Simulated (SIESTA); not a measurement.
## MgRh under changes of volume

One of the cells (15.182 Å³/atom); the others are scaled copies at fixed shape and fractional positions:

```
Rh Mg
1.0
     3.11973    0.00000    0.00000
     0.00000    3.11973    0.00000
     0.00000    0.00000    3.11973
Rh Mg
1 1
Direct
  0.50000 0.50000 0.50000
  0.00000 0.00000 0.00000
```

- Program: SIESTA 5.4.2
- Functional: PBE
- Potentials or basis: PseudoDojo 0.4 standard (PBE files)
- Basis: DZP (energy shift 0.002 Ry)
- Grid cutoff: 800 Ry
- Energy shift: 0.002 Ry
- k mesh: 9 × 9 × 9
- Occupations: fermi-dirac, width 0.05 eV
- Spin: no spin polarisation

```csv
volume (Å³/atom),energy over the lowest point (meV/atom),pressure (GPa)
13.991,?,?
14.289,33.54,9.9
14.586,18.08,6.9
15.182,1.44,2.0
15.479,0.00,-0.3
15.777,2.38,-2.2
```

Problem. What does the run at 13.991 Å³/atom give?

Solution. Energy over the lowest point 55.17 meV/atom; pressure 13.4 GPa.

Worked out: A Birch-Murnaghan fit of order 3 (a polynomial in V^(-2/3)) to the other rows has its minimum at 15.44 Å³/atom with B0 = V·E''(V) = 114 GPa (rough, since the energies scatter). It gives 54.40 meV/atom at 13.991 Å³/atom, against the run's 55.17, and -dE/dV = 12.7 GPa, against 13.4.

Energies are extrapolated to zero smearing.

Caveats: semicore shells carry a single zeta, which can move pressures by several GPa and volumes by a few percent; the basis of atomic orbitals isn't converged, which shifts pressures, moduli and gaps.

Time and hardware: 6 timed runs behind this (PBE single point; inputs of 2 atoms) took 88 s to 1.9 min of wall time each (median 1.7 min), on one thread of Arm Neoverse N1. Launch command of the longest: `siesta MgRh.fdf > MgRh.out 2>&1`. The hosts were shared with other jobs.
